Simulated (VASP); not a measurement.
Te2Au:

```xyz
3
Lattice="3.5974 -2.2073 0.0000 3.5974 2.2073 0.0000 -0.0034 0.0000 5.0703" Properties=species:S:1:pos:R:3 pbc="T T T"
Te    4.9587    0.0000    1.4619
Te    2.2326    0.0000    3.6084
Au    0.0000    0.0000    0.0000
```

```yaml
Program: VASP 6.6.1
Task: relaxation of cell and atoms
Functional: PBEsol
Potentials_or_basis: VASP PAW PBE potentials, release 64 (Te, Au)
Cutoff: 600 eV
k_mesh: 10 × 10 × 8
Occupations: methfessel-paxton, width 0.1 eV
Spin: no spin polarisation
```

At the start: pressure -2.5 GPa; volume 26.84 Å³/atom.

How do energy, volume and symmetry change on relaxing?

Over 18 steps the energy falls by 31.5 meV/atom and the volume is 25.31 Å³/atom (-5.7 %); space group P-3m1 (No. 164, to 0.05 Å).

Step by step:
```csv
step,energy change (eV),largest force (eV/Å),pressure (GPa),volume (Å³)
1,0.0000,0.1215,-2.52,80.52
2,-0.0464,0.2796,1.75,75.67
3,-0.0499,0.2447,0.76,76.62
4,-0.0603,0.1694,-0.16,77.04
5,-0.0604,0.1709,-0.23,77.08
6,-0.0690,0.1653,-0.14,76.87
7,-0.0816,0.1388,0.32,76.19
8,-0.0835,0.0557,-0.68,76.90
9,-0.0838,0.0737,-0.45,76.71
10,-0.0871,0.0641,-0.17,76.31
11,-0.0886,0.0979,0.27,75.71
12,-0.0906,0.1256,0.19,75.69
13,-0.0914,0.1550,0.13,75.65
14,-0.0930,0.1085,0.01,75.82
15,-0.0941,0.0285,-0.20,76.12
16,-0.0943,0.0222,0.16,75.83
17,-0.0944,0.0104,0.04,75.93
18,-0.0944,0.0100,0.03,75.94
```

Final structure:
```cif
data_structure
_symmetry_space_group_name_H-M 'P 1'
_symmetry_Int_Tables_number 1
_cell_length_a 4.1552
_cell_length_b 4.1552
_cell_length_c 5.0784
_cell_angle_alpha 90.107
_cell_angle_beta 90.107
_cell_angle_gamma 60.002
_cell_volume 75.94
loop_
_atom_site_label
_atom_site_type_symbol
_atom_site_fract_x
_atom_site_fract_y
_atom_site_fract_z
_atom_site_occupancy
Te1 Te 0.66889 0.66889 0.28920 1
Te2 Te 0.33111 0.33111 0.71080 1
Au1 Au 0.00000 0.00000 0.00000 1
```

Caveat: the PAW data sets were made with another functional, which shifts forces and pressure a little.

The PBEsol cell relaxation behind this (3 atoms in its input) took 5 min of wall time on 4 MPI ranks of Intel Xeon 6975P-C (Granite Rapids). Command: `mpirun -np 4 vasp_std > vasp.out`. The host was shared, so the time is rough.
